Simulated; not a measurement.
Runs of the program on Sb6O. The cell holds a slab with vacuum, 14 atoms: a = 6.320 Å, b = 8.938 Å, c = 23.704 Å, α = 90.00°, β = 90.00°, γ = 90.00°.

| level | cutoff (eV) | gap on the mesh (eV) | largest force (eV/Å) | work function (eV) |
| --- | --- | --- | --- | --- |
| LDA | 420 | none | 0.79 | (c) |
| r2SCAN | 500 | none | (a) | 5.35 |
| RPBE | 420 | none | 2.52 | 5.08 |
| BLYP | 420 | none | 2.75 | (b) |
| revPBE | 420 | none | 2.40 | 5.08 |

Alike in all rows: task projected density of states; potentials or basis built-in PAW; no spin polarisation; cell O2 (upright) over a hollow site of the (1 1 0) slab of Sb, cut from the database cell, not relaxed; k mesh 4 × 3 × 1; smearing fermi-dirac 0.05 eV.

Fill in the values left out.

(a) 1.50; (b) 5.02; (c) 5.47.

Caveats: the PAW data sets come from PBE, with cores solved anew for the run's functional, which leaves a small shift of forces and pressure.

A k mesh can miss the band edges, and the runs leave out spin-orbit coupling on Sb.

A gap of «none» marks a metal or a gap under the smearing width.

Cost: 5 timed runs behind this (inputs of 14 atoms) took 1.9 to 3.5 min of wall time each (median 2 min), on 4 threads of Arm Neoverse V2. Launch command: `dft run input.yaml --threads 4 --pin off --max-ram 11264MiB --backend cpu --events-out ev --progress --plain --runs-dir out`. The hosts were shared, and the program was a development build.
